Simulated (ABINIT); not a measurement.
The system is NbAl3.

```
CELL_PARAMETERS angstrom
-1.91698 1.91698 4.29245
1.91698 -1.91698 4.29245
1.91698 1.91698 -4.29245
ATOMIC_POSITIONS crystal
Nb 0.00000 0.00000 0.00000
Al 0.25000 0.75000 0.50000
Al 0.75000 0.25000 0.50000
Al 0.50000 0.50000 0.00000
```

The cell comes from a database or a generator and needn't be the stable form of this composition.

- Program: ABINIT 10.8.3 (patched build)
- Task: single point
- Functional: PBE
- Potentials or basis: JTH PAW PBE v2.0
- Cutoff: 435 eV
- k mesh: 10 × 10 × 10
- Occupations: fermi-dirac, width 0.05 eV
- Spin: no spin polarisation

On this cell: pressure 1.7 GPa; largest force under 0.003 eV/Å; band gap on the k mesh none (metal or under the smearing width).

The same run follows on a disturbed copy (atoms moved at random, drawn with an rms of 0.05 Å):

```xyz
4
Lattice="-1.9170 1.9170 4.2925 1.9170 -1.9170 4.2925 1.9170 1.9170 -4.2925" Properties=species:S:1:pos:R:3 pbc="T T T"
Nb   -0.0334    0.0396    0.0188
Al    2.0173    0.0549    2.1671
Al    0.0240    1.9186    2.1226
Al    0.0046    0.0717    4.3260
```

Problem. What does the disturbed cell give?

Solution. The energy (extrapolated to zero smearing) moves by +17.7 meV/atom; pressure 2.2 GPa; largest force 0.807 eV/Å; band gap on the k mesh none (metal or under the smearing width).

Forces on the atoms (eV/Å):
```
Nb   0.719  0.176 -0.247
Al  -0.759 -0.274  0.028
Al   0.216  0.407  0.328
Al  -0.177 -0.310 -0.108
```

Stress tensor (GPa, compression positive):
```
 2.32  0.35  0.23
 0.35  1.94 -0.18
 0.23 -0.18  2.32
```

Of two timed runs behind this (PBE single point; inputs of 4 atoms), the shorter took 88 s of wall time and the longer 6.9 min, on one thread of Arm Neoverse V1. Launch command: `abinit run.abi > log 2>&1`. The hosts were shared with other jobs, which can slow a run.
